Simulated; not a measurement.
**Mn3Si: the effect of functional**

The system is Mn3Si.

```
Mn Si
1.0
     2.79120    0.00000    0.00000
     0.00000    2.79120    0.00000
     0.00000    0.00000    5.68433
Mn Si
3 1
Direct
  0.50000 0.50000 0.00000
  0.00000 0.00000 0.25345
  0.00000 0.00000 0.74655
  0.50000 0.50000 0.50000
```

Measurements of this composition are mostly on another form, of space group No. 225.

Alike in all runs:

| Property | Result |
| --- | --- |
| Program | unnamed code |
| Task | band structure |
| Potentials or basis | all-electron LAPW, scalar-relativistic |
| Cutoff | 291 eV |
| Basis error allowed | 0.002 eV/atom |
| k mesh | 10 × 10 × 5 |
| Occupations | fermi-dirac, width 0.05 eV |
| Spin | collinear spin, ferromagnetic start |
| Starting moments | [4.0, 4.0, 4.0, 0.0] μB |

Question: One run gave: pressure -18.8 GPa; moment 1.01 μB; largest force 0.22 eV/Å. Which functional did it use?
A. LDA
B. r2SCAN
C. PBEsol

Answer: A.

```tsv
functional	pressure (GPa)	moment (μB)	largest force (eV/Å)
PBEsol	-10.6	1.12	0.10
LDA	-18.8	1.01	0.22
r2SCAN	5.5	1.09	0.88
```

Not every run made on this cell is shown here.

Wall-clock times with 4 atoms in the input: LDA band structure, 38 s; PBEsol band structure, 38 s; r2SCAN band structure, 5 min. They ran on 4 threads of Arm Neoverse V1. Each time covers all that its run computed. The hosts were shared, and the program was a development build.
